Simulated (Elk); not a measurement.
# V: equation of state with PBEsol

Crystal: V.

```
CELL_PARAMETERS angstrom
-1.51435 1.51435 1.51435
1.51435 -1.51435 1.51435
1.51435 1.51435 -1.51435
ATOMIC_POSITIONS crystal
V 0.00000 0.00000 0.00000
```

| Quantity | Value |
| --- | --- |
| Program | Elk 11.2.3 (patched build) |
| Task | equation of state |
| Functional | PBEsol |
| Potentials or basis | APW+lo converged |
| rgkmax | 10 |
| k mesh | 12 × 12 × 12 |
| Occupations | fermi-dirac, width 0.05 eV |
| Spin | collinear spin, ferromagnetic start |
| Seed fields in the spheres | [2.0] a.u. |

```json
{
  "Equilibrium volume": "12.94 Å³/atom (rough: see the caveat)",
  "Bulk modulus": "194 GPa (rough)"
}
```

Energy against volume, from the lowest point:
| volume (Å³/atom) | energy (meV/atom) |
| --- | --- |
| 13.058 | 0.00 |
| 13.336 | 6.32 |
| 13.613 | 18.87 |
| 13.891 | 37.11 |
| 14.169 | 60.52 |
| 14.447 | 88.53 |
| 14.725 | 120.74 |

All runs of the series together: 9.3 min on 4 threads of Intel(R) Xeon(R) Platinum 8259CL CPU @ 2.50GHz (Skylake/Cascade Lake) (shared host).

Caveat: the minimum lies near or beyond the end of the volumes run; no other magnetic states were tried.
